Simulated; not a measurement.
A plane-wave DFT run (scalar-relativistic PAW potentials unless the input names others): input and command.

```yaml
crystal:
  lattice:
    - [3.0974787953, 0.0, 0.0]
    - [-1.5487393977, 2.6824953244, 0.0]
    - [0.0, 0.0, 30.6382288822]
  atoms:
    - { symbol: "N", position: [0.0, 0.0, 0.0] }
    - { symbol: Nb, position: [0.0, 0.0, 0.126271851] }
    - { symbol: Nb, position: [0.6666666667, 0.3333333333, 0.0452315234] }
    - { symbol: "N", position: [0.3333333333, 0.6666666667, 0.0858820891] }
    - { symbol: Nb, position: [0.3333333333, 0.6666666667, 0.2082151703] }
    - { symbol: "N", position: [0.6666666667, 0.3333333333, 0.167155536] }
    - { symbol: "N", position: [0.0, 1.0, 0.25] }
    - { symbol: Nb, position: [0.0, 0.0, 0.373728149] }
    - { symbol: Nb, position: [0.6666666667, 0.3333333333, 0.2917848297] }
    - { symbol: "N", position: [0.3333333333, 0.6666666667, 0.332844464] }
    - { symbol: Nb, position: [0.3333333333, 0.6666666667, 0.4547684766] }
    - { symbol: "N", position: [0.6666666667, 0.3333333333, 0.4141179109] }
    - { symbol: Nb, position: [0.0, 0.0, 0.873728149] }
    - { symbol: Nb, position: [0.6666666667, 0.3333333333, 0.9547684766] }
    - { symbol: "N", position: [0.3333333333, 0.6666666667, 0.9141179109] }
    - { symbol: Nb, position: [0.3333333333, 0.6666666667, 0.7917848297] }
    - { symbol: "N", position: [0.6666666667, 0.3333333333, 0.832844464] }
    - { symbol: "N", position: [0.0, 1.0, 0.75] }
    - { symbol: Nb, position: [0.0, 0.0, 0.626271851] }
    - { symbol: Nb, position: [0.6666666667, 0.3333333333, 0.7082151703] }
    - { symbol: "N", position: [0.3333333333, 0.6666666667, 0.667155536] }
    - { symbol: Nb, position: [0.3333333333, 0.6666666667, 0.5452315234] }
    - { symbol: "N", position: [0.6666666667, 0.3333333333, 0.5858820891] }
    - { symbol: "N", position: [0.0, 1.0, 0.5] }
basis:
  ecutwfc: 420
kpoints:
  mp_grid: { grid: [12, 12, 2] }
hamiltonian:
  xc: pbesol
scf:
  occupations: { method: gaussian, width: 0.1 }
output:
  forces: true
  eigenvalues: true
  stress: true
total_charge: 1
```

```bash
dft run input.yaml --threads 2 --pin off --max-ram 5120MiB --backend cpu --events-out ev --progress --plain --runs-dir out
```

Abridged log:
```
Pseudopotentials: kind: paw
Pseudopotential: N, paw, valence charge 5, recommended cutoff 420 eV (normal)
Pseudopotential: Nb, paw, valence charge 13, recommended cutoff 420 eV (normal)
Functional definition: PBEsol
Crystal: 24 atoms, lattice volume = 254.572 Å³
Basis set: ecut = 420 eV, 4951 PW (Γ), exchange–correlation on 48×48×432 points (8 copies of the dense FFT grid, shifted against one another)
Bands: 132, of which v1, the nominal top of the filled ones, is band 108 counted from 1 (107 counted from 0)
Symmetry: 24 space group operations
Space group: P63/mmc (ITA 194), of the structure as read, at distance tolerance 6.3e-5 Å
k-points: 38 of 288
Initial density: superposition of atomic densities (neutral atoms scaled as one to the charged cell's electrons: chi_scale 0, normalization atom), corrected by the library's trained network
Initial wavefunctions: pseudopotential atomic-orbital guess
Functional: x = pbesol(κ = 0.804, μ = 0.12345679), c = pbesol(β = 0.046)
SCF iter   1: F=—  HF=-58535.291938 eV  |F-HF|=—  |Δ(HF+E_count)|=         —  Δρ=1.33e-2  dr2=1.07e0  ethr=1.77e-3  ⟨swp⟩=4.5  Hψ=18554  notcnv=0
SCF iter   2: F=—  HF=-58535.201832 eV  |F-HF|=—  |Δ(HF+E_count)|=   9.01e-2  Δρ=4.59e-3  dr2=3.11e-1  ethr=4.95e-4  ⟨swp⟩=1.1  Hψ=5823  notcnv=0  defer=11
SCF iter   3: F=—  HF=-58535.186256 eV  |F-HF|=—  |Δ(HF+E_count)|=   1.56e-2  Δρ=1.14e-3  dr2=4.92e-2  ethr=1.45e-4  ⟨swp⟩=1.7  Hψ=4592  notcnv=0  defer=11
SCF iter   4: F=—  HF=-58535.184081 eV  |F-HF|=—  |Δ(HF+E_count)|=   2.17e-3  Δρ=5.96e-4  dr2=2.49e-3  ethr=2.29e-5  ⟨swp⟩=1.9  Hψ=5113  notcnv=0  defer=11
SCF iter   5: F=—  HF=-58535.183767 eV  |F-HF|=—  |Δ(HF+E_count)|=   3.14e-4  Δρ=2.31e-4  dr2=1.77e-4  ethr=1.16e-6  ⟨swp⟩=2.0  Hψ=6372  notcnv=0  defer=11
SCF iter   6: F=—  HF=-58535.183748 eV  |F-HF|=—  |Δ(HF+E_count)|=   1.88e-5  Δρ=4.51e-5  dr2=7.47e-6  ethr=8.25e-8  ⟨swp⟩=2.0  Hψ=6757  notcnv=0  defer=11
SCF iter   7: F=—  HF=-58535.184329 eV  |F-HF|=—  |Δ(HF+E_count)|=   5.81e-4  Δρ=1.37e-5  dr2=5.08e-7  ethr=3.47e-9  ⟨swp⟩=2.0  Hψ=7174  notcnv=0  defer=524
SCF iter   8: F=-58535.184329 eV  HF=-58535.184329 eV  |F-HF|=3.31e-8  |Δ(HF+E_count)|=   1.32e-8  Δρ=2.87e-6  dr2=5.09e-8  ethr=4.65e-11  ⟨swp⟩=9.8  Hψ=20589  notcnv=0
SCF 1 converged in 8 iterations: F = -58535.184329 eV  dr2 = 5.09e-8
SCF converged after 8 iterations
Free energy (F): -58535.184329 eV
Harris-Foulkes:  -58535.184329 eV  (|F-HF|=3.31e-8)
Internal energy: -58535.122719 eV  (E = F + TS)
E sigma→0 (E₀):  -58535.153524 eV
Entropy (-TS):   -0.061610 eV (-2.567 meV/atom)
Fermi energy:    20.254561 eV
--- Forces (eV/Å), atoms counted from 1 ---
  atom   1  N      0.00000000     0.00000000     0.00000000
  atom   2  Nb     0.00000000     0.00000000    -0.03546929
  atom   3  Nb     0.00000000     0.00000000     0.02706420
  atom   4  N      0.00000000     0.00000000    -0.03159006
  atom   5  Nb     0.00000000     0.00000000     0.06758708
  atom   6  N      0.00000000     0.00000000    -0.00105005
  atom   7  N      0.00000000     0.00000000     0.00000000
  atom   8  Nb     0.00000000     0.00000000     0.03546929
  atom   9  Nb     0.00000000     0.00000000    -0.06758708
  atom  10  N      0.00000000     0.00000000     0.00105005
  atom  11  Nb     0.00000000     0.00000000    -0.02706420
  atom  12  N      0.00000000     0.00000000     0.03159006
  atom  13  Nb     0.00000000     0.00000000     0.03546929
  atom  14  Nb     0.00000000     0.00000000    -0.02706420
  atom  15  N      0.00000000     0.00000000     0.03159006
  atom  16  Nb     0.00000000     0.00000000    -0.06758708
  atom  17  N      0.00000000     0.00000000     0.00105005
  atom  18  N      0.00000000     0.00000000     0.00000000
  atom  19  Nb     0.00000000     0.00000000    -0.03546929
  atom  20  Nb     0.00000000     0.00000000     0.06758708
  atom  21  N      0.00000000     0.00000000    -0.00105005
  atom  22  Nb     0.00000000     0.00000000     0.02706420
  atom  23  N      0.00000000     0.00000000    -0.03159006
  atom  24  N      0.00000000     0.00000000     0.00000000
--- Stress (GPa, compression-positive) ---
        0.857695       0.000000       0.000000
        0.000000       0.857695       0.000000
        0.000000       0.000000       3.144722
  P = ⅓ Tr σ = 1.6200 GPa (16.200 kbar)
```

Apart from outputs, empty bands and the relaxation, which only the reference makes, the input differs from a reference run on usual settings in total_charge: not typed → 1. The reference, at the same geometry, ended its own course with pressure -1.29 GPa, largest force 0.006 eV/Å, no gap on the mesh. This run converged in 8 SCF iterations with a total energy on another zero, pressure 1.62 GPa (with the neutralising background of the charged cell), largest force 0.068 eV/Å, no gap on the mesh.

Time: 75 s on 2 threads of Intel(R) Xeon(R) Processor @ 2.50GHz (Skylake/Cascade Lake) (shared host), peak memory 1.3 GiB.